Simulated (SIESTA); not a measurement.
Wanted: the native input for a SIESTA 5.4.2 run.

| Item | Value |
| --- | --- |
| Task | band structure |
| Functional | PBEsol |
| Potentials or basis | PseudoDojo 0.4 standard (PBEsol files) |
| Basis | DZP (energy shift 0.003 Ry; two zetas on semicore shells) |
| Grid cutoff | 800 Ry |
| Energy shift | 0.003 Ry |
| k mesh | 6 × 6 × 6 |
| Occupations | fermi-dirac, width 0.05 eV |
| Spin | no spin polarisation |

Crystal: ZnSnO3.

```
Sn Zn O
1.0
     2.67545    1.54467    4.74148
    -2.67545    1.54467    4.74148
     0.00000   -3.08934    4.74148
Sn Zn O
2 2 6
Direct
  0.50184 0.50184 0.50184
  0.00184 0.00184 0.00184
  0.78407 0.78407 0.78407
  0.28407 0.28407 0.28407
  0.39277 0.10711 0.71281
  0.71281 0.39277 0.10711
  0.10711 0.71281 0.39277
  0.21281 0.60711 0.89277
  0.60711 0.89277 0.21281
  0.89277 0.21281 0.60711
```

The cell comes from a database or a generator and needn't be the stable form of this composition.

One way to write it, as run:

ZnSnO3.fdf

```
SystemName                      ZnSnO3
SystemLabel                     ZnSnO3
NumberOfSpecies                 3
NumberOfAtoms                   10
%block ChemicalSpeciesLabel
  1  50 Sn
  2  30 Zn
  3   8 O
%endblock ChemicalSpeciesLabel

LatticeConstant                 1.0 Ang
%block LatticeVectors
     2.6754450381     1.5446689129     4.7414820938
    -2.6754450381     1.5446689129     4.7414820938
     0.0000000000    -3.0893378259     4.7414820938
%endblock LatticeVectors
AtomicCoordinatesFormat         Fractional
%block AtomicCoordinatesAndAtomicSpecies
     0.5018440000     0.5018440000     0.5018440000  1  Sn
     0.0018440000     0.0018440000     0.0018440000  1  Sn
     0.7840720000     0.7840720000     0.7840720000  2  Zn
     0.2840720000     0.2840720000     0.2840720000  2  Zn
     0.3927690000     0.1071060000     0.7128080000  3  O
     0.7128080000     0.3927690000     0.1071060000  3  O
     0.1071060000     0.7128080000     0.3927690000  3  O
     0.2128080000     0.6071060000     0.8927690000  3  O
     0.6071060000     0.8927690000     0.2128080000  3  O
     0.8927690000     0.2128080000     0.6071060000  3  O
%endblock AtomicCoordinatesAndAtomicSpecies

%block kgrid.MonkhorstPack
    6   0   0  0.0
    0   6   0  0.0
    0   0   6  0.0
%endblock kgrid.MonkhorstPack
XC.Functional                   GGA
XC.Authors                      PBEsol
PAO.BasisSize                   DZP
PAO.EnergyShift                 0.003 Ry
Mesh.Cutoff                     800 Ry
OccupationFunction              FD
ElectronicTemperature           0.05 eV
MaxSCFIterations                120
SCF.MustConverge                false
SCF.Mixer.Method                Pulay
SCF.Mixer.Weight                0.25
SCF.Mixer.History               8
SCF.DM.Tolerance                5.0e-05
SCF.H.Tolerance                 1.0e-03 eV
WriteForces                     true
Charge.Mulliken                 end
BandLinesScale                  ReciprocalLatticeVectors
%block BandLines
    1    0.000000   0.000000   0.000000  \Gamma
   11    0.500000   0.000000   0.000000  L
    9    0.500000   0.237421  -0.237421  B1
    1    0.762579   0.500000   0.237421  B
   10    0.500000   0.500000   0.500000  Z
   11    0.000000   0.000000   0.000000  \Gamma
   14    0.368710   0.000000  -0.368710  X
    1    0.631290   0.368710   0.000000  Q
    5    0.500000   0.500000   0.000000  F
    4    0.631290   0.631290   0.237421  P1
    9    0.500000   0.500000   0.500000  Z
    1    0.500000   0.000000   0.000000  L
    7    0.762579   0.368710   0.368710  P
%endblock BandLines
%block PAO.Basis
  Sn 4
  n=5 0 2
    6.406 0.000
  n=5 1 2
    8.599 0.000
  n=4 2 2
    3.767 0.000
  n=5 2 1
    8.599
  Zn 5
  n=3 0 2
    2.276 0.000
  n=4 0 2
    6.317 0.000
  n=3 1 2
    2.537 0.000
  n=4 1 1
    6.317
  n=3 2 2
    4.164 0.000
%endblock PAO.Basis
```

Potentials or basis: PseudoDojo 0.4 standard (PBEsol files), DZP (energy shift 0.003 Ry; two zetas on semicore shells).

The run is started by

```bash
$ siesta ZnSnO3.fdf > ZnSnO3.out 2>&1
```

Results of the run:

```
Pressure                : -3.4 GPa
Largest force           : 0.279 eV/Å
Band gap on the k mesh  : 1.01 eV, direct
Band gap along the path : 1.01 eV, direct
```

Caveat: short orbitals over semicore shells can move pressures by several GPa; the valence orbitals were made in a potential fitted to the semicore shell under them, which widens gaps by tenths of an eV or more; spin-orbit coupling is left out, which moves the levels of the heavy elements; the basis of atomic orbitals isn't converged, which shifts pressures, moduli and gaps.

Wall time 4.1 min on 1 thread of Arm Neoverse V1 (shared host), peak memory 0.72 GiB.
